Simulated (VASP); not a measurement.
# TaSeS (P3m1) in VASP: further runs, part 2 of 2

VASP 6.6.1.

### 3 Single point, PBEsol (biaxial strain in the a-b plane, c and atoms relaxed: +2.0 %)

INCAR

```
SYSTEM = TaSeS
PREC     = Accurate       ! precision mode
ENCUT    = 520            ! plane-wave cutoff, eV
EDIFF    = 1E-6           ! SCF threshold, eV
ISMEAR   = 0              ! smearing method
SIGMA    = 0.1            ! smearing width, eV
LREAL    = .False.        ! projectors in reciprocal space
LASPH    = .True.         ! aspherical terms in the spheres
NELM     = 100            ! most SCF steps
ALGO     = Fast           ! electronic algorithm
ISIF     = 2              ! what is computed and relaxed
LWAVE    = .False.        ! write WAVECAR
LCHARG   = .False.        ! write CHGCAR
GGA      = PS             ! functional
NBANDS   = 18             ! bands
```

KPOINTS

```
regular mesh
0
Gamma
  15 15 8
  0 0 0
```

POSCAR

```
TaSeS
1.0
    3.4425263431      0.0000000000      0.0000000000
   -1.7212631716      2.9813152663      0.0000000000
    0.0000000000      0.0000000000      6.0242331404
Ta Se S
1 1 1
Direct
    0.0000000000      0.0000000000      0.0108428963
    0.6666666667      0.3333333333      0.7337531150
    0.3333333333      0.6666666667      0.2554039887
```

Potentials or basis: VASP PAW PBE potentials, release 64 (Ta_pv, Se, S).

Command:

```bash
> cat potpaw_PBE.64/Ta_pv/POTCAR potpaw_PBE.64/Se/POTCAR potpaw_PBE.64/S/POTCAR > POTCAR
> mpirun -np 1 vasp_std > vasp.out
```

OUTCAR:

```text
SYSTEM = TaSeS
   PREC = Accurate
   ENCUT = 520
   EDIFF = 1E-6
   ISMEAR = 0
   LREAL = .False.
   LASPH = .True.
   NELM = 100
   ISIF = 2
   GGA = PS

 ion  position               nearest neighbor table
   1  0.000  0.000  0.011-   3 2.47   3 2.47   3 2.47   2 2.60   2 2.60   2 2.60
   2  0.667  0.333  0.734-   1 2.60   1 2.60   1 2.60
   3  0.333  0.667  0.255-   1 2.47   1 2.47   1 2.47

  LATTYP: Found a hexagonal cell.
 ALAT       =     3.4425263431
 C/A-ratio  =     1.7499454006

  Lattice vectors:
[... 698 lines left out ...]

  FORCE on cell =-STRESS in cart. coord.  units (eV):
  Direction    XX          YY          ZZ          XY          YZ          ZX
  --------------------------------------------------------------------------------------
  -------------------------------------------------------------------------------------
  Total       -1.3323790     -1.3323790      0.0056708      0.0000000      0.0000000      0.0000000
  in kB      -34.5264080    -34.5264080      0.1469485      0.0000000      0.0000000      0.0000000
  external PRESSURE =     -22.9686225 kB  Pullay stress =       0.0000000 kB

 VOLUME and BASIS-vectors are now :
 -----------------------------------------------------------------------------
  energy-cutoff  :      520.00
  volume of cell :       61.83
      direct lattice vectors                 reciprocal lattice vectors
     3.442526343  0.000000000  0.000000000     0.290484342  0.167711213  0.000000000
    -1.721263172  2.981315266  0.000000000     0.000000000  0.335422426  0.000000000
     0.000000000  0.000000000  6.024233140     0.000000000  0.000000000  0.165996232

 POSITION                                       TOTAL-FORCE (eV/Angst)
 -----------------------------------------------------------------------------------
      0.00000      0.00000      0.06532         0.000000     -0.000000      0.059239
      1.72126      0.99377      4.42030         0.000000     -0.000000     -0.011125
     -0.00000      1.98754      1.53861        -0.000000      0.000000     -0.048114
 -----------------------------------------------------------------------------------
    total drift:                                0.000000     -0.000000      0.000875

  FREE ENERGIE OF THE ION-ELECTRON SYSTEM (eV)
  ---------------------------------------------------
  free  energy   TOTEN  =       -23.6003745429 eV

  energy  without entropy=      -23.5920529037  energy(sigma->0) =      -23.59621372
```

OSZICAR:

```text
N       E                     dE             d eps       ncg     rms          rms(c)
DAV:   1     0.144652728768E+03    0.14465E+03   -0.11287E+04  6912   0.114E+03
DAV:   2    -0.182770419098E+02   -0.16293E+03   -0.15967E+03  8966   0.281E+02
DAV:   3    -0.248790703524E+02   -0.66020E+01   -0.65445E+01  8878   0.531E+01
DAV:   4    -0.249489854526E+02   -0.69915E-01   -0.69768E-01  8858   0.589E+00
DAV:   5    -0.249498974819E+02   -0.91203E-03   -0.91191E-03  8584   0.676E-01    0.170E+01
RMM:   6    -0.237297292948E+02    0.12202E+01   -0.25529E+00  7701   0.886E+00    0.838E+00
RMM:   7    -0.236054310706E+02    0.12430E+00   -0.51668E-01  8366   0.370E+00    0.391E+00
RMM:   8    -0.236029168646E+02    0.25142E-02   -0.18076E-01  8902   0.227E+00    0.412E-01
RMM:   9    -0.236001689105E+02    0.27480E-02   -0.22399E-02  8312   0.107E+00    0.238E-01
RMM:  10    -0.236003255842E+02   -0.15667E-03   -0.41478E-03  9189   0.424E-01    0.127E-01
RMM:  11    -0.236004378349E+02   -0.11225E-03   -0.11149E-03  8994   0.205E-01    0.599E-02
RMM:  12    -0.236003714073E+02    0.66428E-04   -0.31790E-04  8100   0.126E-01    0.264E-02
RMM:  13    -0.236003730040E+02   -0.15967E-05   -0.55853E-05  9208   0.547E-02    0.185E-02
RMM:  14    -0.236003740882E+02   -0.10842E-05   -0.11940E-05  9266   0.258E-02    0.106E-02
RMM:  15    -0.236003745429E+02   -0.45473E-06   -0.28631E-06  6370   0.125E-02
   1 F= -.23600375E+02 E0= -.23596214E+02  d E =-.832164E-02
```

stdout:

```text
POSCAR found type information on POSCAR TaSeS
 POSCAR found :  3 types and       3 ions
 scaLAPACK will be used
 -----------------------------------------------------------------------------
|                                                                             |
|                                                                             |
|     You enforced a specific xc type in the INCAR file but a different       |
|     I HOPE YOU KNOW WHAT YOU ARE DOING!                                     |
|                                                                             |
 -----------------------------------------------------------------------------

 LDA part: xc-table for (Slater+PW92), standard interpolation
 POSCAR, INCAR and KPOINTS ok, starting setup
 FFT: planning ... GRIDC
 FFT: planning ... GRID_SOFT
 FFT: planning ... GRID
 WAVECAR not read
 entering main loop
```

Run time: 98 s. Hardware: 1 thread of Intel Xeon 6975P-C (Granite Rapids), shared host; peak memory 0.37 GiB.

Results:

```
Free energy            : -23.6004 eV
Pressure               : -2.3 GPa
Largest force          : 0.059 eV/Å
Band gap on the k mesh : none (metal or under the smearing width)
```

Forces on the atoms (eV/Å):
```
Ta   0.000  0.000  0.059
Se   0.000  0.000 -0.011
S    0.000  0.000 -0.048
```

Levels at points of the mesh, in eV from the Fermi level:
```csv
k point,band 9,band 10,band 11,band 12,band 13,band 14,band 15,band 16
"(0.00, 0.00, 0.00)",-1.11,-0.33,-0.33,0.07,0.09,0.09,3.73,3.73
"(0.00, 0.00, 0.50)",-3.62,-0.52,-0.52,0.06,0.06,0.93,4.21,4.21
```

Caveat: the PAW data sets were made with another functional, which shifts forces and pressure a little; this functional lacks dispersion, which binds the layers, so the pressure and a relaxed spacing across them are unreliable.
